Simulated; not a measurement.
# AlAs: convergence with ecutrho ratio

AlAs:

```
CELL_PARAMETERS angstrom
0.00000 2.83040 2.83040
2.83040 0.00000 2.83040
2.83040 2.83040 0.00000
ATOMIC_POSITIONS crystal
As 0.75000 0.75000 0.75000
Al 0.00000 0.00000 0.00000
```

```yaml
Program: an electronic-structure code
Task: convergence study
Functional: PBE
Potentials_or_basis: PseudoDojo standard (PBE files)
Cutoff: 1143 eV
Density_cutoff: 4572 eV
k_mesh: 7 × 7 × 7
Occupations: gaussian, width 0.1 eV
Spin: spin-orbit coupling, no magnetisation
```

These are the settings of the first run; the series varies ecutrho ratio, with any setting tied to it.

Hardware: 2 threads of Intel(R) Xeon(R) Processor @ 2.50GHz (Skylake/Cascade Lake) (shared host).

| ecutrho ratio | energy less the tightest run, at zero smearing (meV/atom) | SCF cycles | CPU time (s) | peak memory (GiB) |
| --- | --- | --- | --- | --- |
| 4 | 0.00 | 7 | 28 | 0.61 |
| 5 | 0.00 | 7 | 28 | 0.65 |
| 6 | 0.00 | 7 | 32 | 0.74 |
| 8 | 0.00 | 7 | 32 | 0.83 |
| 10 | 0.00 | 7 | 35 | 0.96 |
| 12 | 0.00 | 7 | 36 | 1.1 |

Against the tightest run, the energy stays within 1 meV/atom from 4 on. The tightest run that finished is the yardstick and may itself not be fully converged.
